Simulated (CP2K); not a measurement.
Here is a CP2K 2026.2 calculation.

File ta2o5_scf.inp:

```
&GLOBAL
  PROJECT ta2o5_scf
  RUN_TYPE ENERGY_FORCE
  PRINT_LEVEL LOW
&END GLOBAL
&FORCE_EVAL
  METHOD QS
  STRESS_TENSOR ANALYTICAL
  &DFT
    BASIS_SET_FILE_NAME BASIS_MOLOPT_UZH
    POTENTIAL_FILE_NAME POTENTIAL_UZH
    &MGRID
      CUTOFF 600
      REL_CUTOFF 60
      NGRIDS 5
    &END MGRID
    &QS
      METHOD GPW
      EPS_DEFAULT 1.0E-10
    &END QS
    &KPOINTS
      SCHEME MONKHORST-PACK 6 5 4
      GAMMA_CENTERED T
      SYMMETRY T
      SYMMETRY_BACKEND SPGLIB
    &END KPOINTS
    &SCF
      SCF_GUESS ATOMIC
      EPS_SCF 1.0E-6
      MAX_SCF 100
      ADDED_MOS 26
      CHOLESKY OFF
      EPS_EIGVAL 1.0E-7
      &DIAGONALIZATION ON
        ALGORITHM STANDARD
      &END DIAGONALIZATION
      &MIXING ON
        METHOD BROYDEN_MIXING
        ALPHA 0.4
        BETA 1.5
        NBUFFER 8
      &END MIXING
      &SMEAR ON
        METHOD FERMI_DIRAC
        ELECTRONIC_TEMPERATURE [K] 580.226
      &END SMEAR
    &END SCF
    &XC
      &XC_FUNCTIONAL PBE
      &END XC_FUNCTIONAL
      &VDW_POTENTIAL
        POTENTIAL_TYPE PAIR_POTENTIAL
        &PAIR_POTENTIAL
          TYPE DFTD4
          REFERENCE_FUNCTIONAL PBE
          D4_CUTOFF 20
        &END PAIR_POTENTIAL
      &END VDW_POTENTIAL
    &END XC
    &PRINT
      &KPOINTS ON
      &END KPOINTS
      &MULLIKEN ON
      &END MULLIKEN
      &MO ON
        ENERGIES T
        OCCUPATION_NUMBERS T
        &EACH
          QS_SCF 0
        &END EACH
        ADD_LAST NUMERIC
      &END MO
      &E_DENSITY_CUBE ON
        STRIDE 2
      &END E_DENSITY_CUBE
      &V_HARTREE_CUBE ON
        STRIDE 2
      &END V_HARTREE_CUBE
      &ELF_CUBE ON
        STRIDE 2
      &END ELF_CUBE
    &END PRINT
  &END DFT
  &SUBSYS
    &CELL
      A 3.6770000000 0.0000000000 0.0000000000
      B 0.0000000000 3.8970000000 0.0000000000
      C 0.0000000000 0.0000000000 6.2170000000
      PERIODIC XYZ
    &END CELL
    &COORD
      SCALED
      Ta  0.0000000000 0.0000000000 0.0000000000
      Ta  0.5000000000 0.0000000000 0.5000000000
      O   0.0000000000 0.5000000000 0.0000000000
      O   0.5000000000 0.0000000000 0.0000000000
      O   0.5000000000 0.5000000000 0.5000000000
      O   0.0000000000 0.0000000000 0.6810000000
      O   0.0000000000 0.0000000000 0.3190000000
    &END COORD
    &KIND Ta
      BASIS_SET DZVP-MOLOPT-PBE-GTH-q13
      POTENTIAL GTH-PBE-q13
    &END KIND
    &KIND O
      BASIS_SET DZVP-MOLOPT-PBE-GTH-q6
      POTENTIAL GTH-PBE-q6
    &END KIND
    &PRINT
      &ATOMIC_COORDINATES ON
      &END ATOMIC_COORDINATES
      &CELL ON
      &END CELL
      &SYMMETRY ON
      &END SYMMETRY
    &END PRINT
  &END SUBSYS
  &PRINT
    &FORCES ON
    &END FORCES
    &STRESS_TENSOR ON
    &END STRESS_TENSOR
  &END PRINT
&END FORCE_EVAL
```

Potentials or basis: POTENTIAL_UZH Ta GTH-PBE-q13, O GTH-PBE-q6; DZVP-MOLOPT-PBE-GTH basis.

Launch:

```bash
$ OMP_NUM_THREADS=1 cp2k.psmp -i ta2o5_scf.inp -o ta2o5_scf.out
```

Q: What does it give for the Mulliken charges?

A: Ta +1.38, +1.73; O -0.59, -0.51, -0.54, -0.73 e.

Q: Estimate the pressure.

A: 1.3 GPa.

Q: What does it give for the band gap on the k mesh?

A: 0.24 eV, indirect (least direct gap 0.43 eV).

Forces on the atoms (eV/Å):
```
Ta   0.000  0.000  0.000
Ta   0.000  0.000  0.000
O    0.000  0.000  0.000
O    0.000  0.000  0.000
O    0.000  0.000  0.000
O    0.000  0.000 -0.691
O    0.000  0.000  0.691
```

Caveat: spin-orbit coupling is left out, which moves the levels of the heavy elements; an odd mesh through Γ misses points on the zone boundary, where band edges often lie; the basis of atomic orbitals isn't converged, which shifts pressures, moduli and gaps.

Time and hardware: the PBE+D4 single point behind this (7 atoms in its input) took 84 s of wall time on one thread of Arm Neoverse V1. The host was shared, so the time is rough.
